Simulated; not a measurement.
Pa:

```xyz
1
Lattice="-1.9625 1.9625 1.6190 1.9625 -1.9625 1.6190 1.9625 1.9625 -1.6190" Properties=species:S:1:pos:R:3 pbc="T T T"
Pa    0.0000    0.0000    0.0000
```

Base run:

* Program: an electronic-structure code
* Functional: PBEsol
* Potentials or basis: built-in PAW
* Cutoff: 420 eV (not typed: the program's choice for these potentials)
* k mesh: 11 × 11 × 11
* Occupations: fermi-dirac, width 0.05 eV
* Spin: no spin polarisation

Its results: band gap on the k mesh none (metal or under the smearing width); pressure -6.1 GPa.

Problem. The run is repeated on the same cell with these changes: spin from no spin polarisation to spin-orbit coupling, no magnetisation; potential files from those of the base run to others of the same set. What comes out?

Solution. Band gap on the k mesh none (metal or under the smearing width); pressure -5.3 GPa.

Caveats: the PAW data sets come from PBE, with cores solved anew for the run's functional, which leaves a small shift of forces and pressure; spin-orbit coupling is left out, which moves the levels of the heavy elements (some runs).

Wall times: PBEsol single point, 1.6 s; PBEsol band structure with spin-orbit coupling, 18 s. They ran on 2 threads of Arm Neoverse V1. The times give a sense of scale, and aren't a controlled comparison. The hosts were shared, so the times are rough. The program was a development build.
